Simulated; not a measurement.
# How long does this run take?

```yaml
crystal:
  lattice:
    - [9.642, 0.0, 0.0]
    - [0.0, 6.024, 0.0]
    - [-4.1952822993, 0.0, 12.0675508049]
  atoms:
    - { symbol: W, position: [0.7654, 0.0504, 0.954] }
    - { symbol: W, position: [0.2346, 0.5504, 0.546] }
    - { symbol: W, position: [0.2346, 0.9496, 0.046] }
    - { symbol: W, position: [0.7654, 0.4496, 0.454] }
    - { symbol: S, position: [0.6099, 0.2603, 0.9817] }
    - { symbol: S, position: [0.3901, 0.7603, 0.5183] }
    - { symbol: S, position: [0.3901, 0.7397, 0.0183] }
    - { symbol: S, position: [0.6099, 0.2397, 0.4817] }
    - { symbol: Br, position: [0.6077, 0.7835, 0.8285] }
    - { symbol: Br, position: [0.3923, 0.2835, 0.6715] }
    - { symbol: Br, position: [0.3923, 0.2165, 0.1715] }
    - { symbol: Br, position: [0.6077, 0.7165, 0.3285] }
    - { symbol: Br, position: [0.9959, 0.241, 0.0786] }
    - { symbol: Br, position: [0.0041, 0.741, 0.4214] }
    - { symbol: Br, position: [0.0041, 0.759, 0.9214] }
    - { symbol: Br, position: [0.9959, 0.259, 0.5786] }
    - { symbol: Br, position: [0.8057, 0.2349, 0.7959] }
    - { symbol: Br, position: [0.1943, 0.7349, 0.7041] }
    - { symbol: Br, position: [0.1943, 0.7651, 0.2041] }
    - { symbol: Br, position: [0.8057, 0.2651, 0.2959] }
    - { symbol: Br, position: [0.7927, 0.7887, 0.1068] }
    - { symbol: Br, position: [0.2073, 0.2887, 0.3932] }
    - { symbol: Br, position: [0.2073, 0.2113, 0.8932] }
    - { symbol: Br, position: [0.7927, 0.7113, 0.6068] }
kpoints:
  mp_grid: { grid: [3, 5, 3] }
scf:
  occupations: { method: fermi_dirac, width: 0.02 }
hamiltonian:
  xc: pbe
  pseudopotentials: { kind: paw }
output:
  forces: true
  stress: true
  populations: true
  efg:
    quadrupole_moments_barn: { S: -0.0694, Br: 0.2579 }
    contact_densities: true
```

```sh
dft run input.yaml --threads 1 --pin off --max-ram 3072MiB --backend cpu --events-out ev --progress --plain --runs-dir out
```

It runs on 1 thread of Intel Xeon 6975P-C (Granite Rapids) (x86_64; 48 cores open to the job, memory cap 3.0 GiB, no GPU), a shared host with a load of 0.4 a core.

**Question.** How much time and memory should be set aside?

**Answer.** About 64 s of wall time (63 s of CPU time) and 1.4 GiB. The run holds 192 valence electrons in 120 bands, about 13667 plane waves a k-point and 15 irreducible k-points, and took 8 SCF iterations. Times on a shared host vary by tens of per cent.
